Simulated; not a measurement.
# Structure relaxation of ZnCl₂

Theory: DFT PBE, scalar-relativistic, plane waves, PAW. Cutoff 420 eV, Γ-centred k mesh, Gaussian smearing, no spin polarisation in the final step.

The start is a database structure of ZnCl₂, space group P4_2/nmc (No. 137).

```yaml
crystal:
  lattice:
    - [3.70000, 0.00000, 0.00000]
    - [0.00000, 3.70000, 0.00000]
    - [0.00000, 0.00000, 10.67000]
  atoms:
    - { symbol: Zn, position: [0.00000, 0.00000, 0.00000] }
    - { symbol: Zn, position: [0.50000, 0.50000, 0.50000] }
    - { symbol: Cl, position: [0.00000, 0.50000, 0.12500] }
    - { symbol: Cl, position: [0.00000, 0.50000, 0.62500] }
    - { symbol: Cl, position: [0.50000, 0.00000, 0.37500] }
    - { symbol: Cl, position: [0.50000, 0.00000, 0.87500] }
```

Steps on the 6×6×2 mesh (6 atoms). 8 of 12 steps are shown, and the free energy counts from the last. Trial steps that were taken back and renewals of the plane-wave basis can be among the rows.

```tsv
step	ΔF (meV/atom)	V (Å³/atom)	P (GPa)	largest force component (eV/Å)
1	15.7	24.35	1.95	0.136
2	6.4	26.22	0.87	0.158
3	3.6	26.97	0.14	0.033
4	2.4	27.62	-0.13	0.018
5	2.0	27.83	0.03	0.003
7	0.5	27.91	0.06	0.001
8	0.3	28.34	0.03	0.000
12	0.0	29.15	0.00	0.000
```

A final relaxation ran on a 6×6×2 mesh. The relaxed crystal, P4_2/nmc (No. 137):

Space group P4_2/nmc:1 (No. 137). a = 3.730 Å, b = 3.730 Å, c = 12.570 Å, α = 90.00°, β = 90.00°, γ = 90.00°
```csv
atom,site,symmetry,x,y,z
Zn,2a,-4m2,0.0000,0.0000,0.0000
Cl,4d,2mm.,0.0000,0.5000,0.1079
```

```yaml
Volume_per_atom: 29.1 Å³
Density: 2.6 g/cm³
Energy_over_the_elements: -1.190 eV/atom
Gap_on_the_6×6×2_mesh: 3.93 eV
```

The zero of energy is the elements' standard structures at the same level (Cl₂ as a molecule); no fitted shifts are applied.

The final run used a 6×6×2 mesh on its 6-atom cell and 0.02 eV smearing. Weakly bound directions are ill-defined at this level, which has no dispersion term.

Symmetry constrained the relaxation, so the result can be a saddle point.

Cost: 3 runs of about 2.1 core-minutes in all, on AMD EPYC 7R43 (Zen 3) (shared hosts).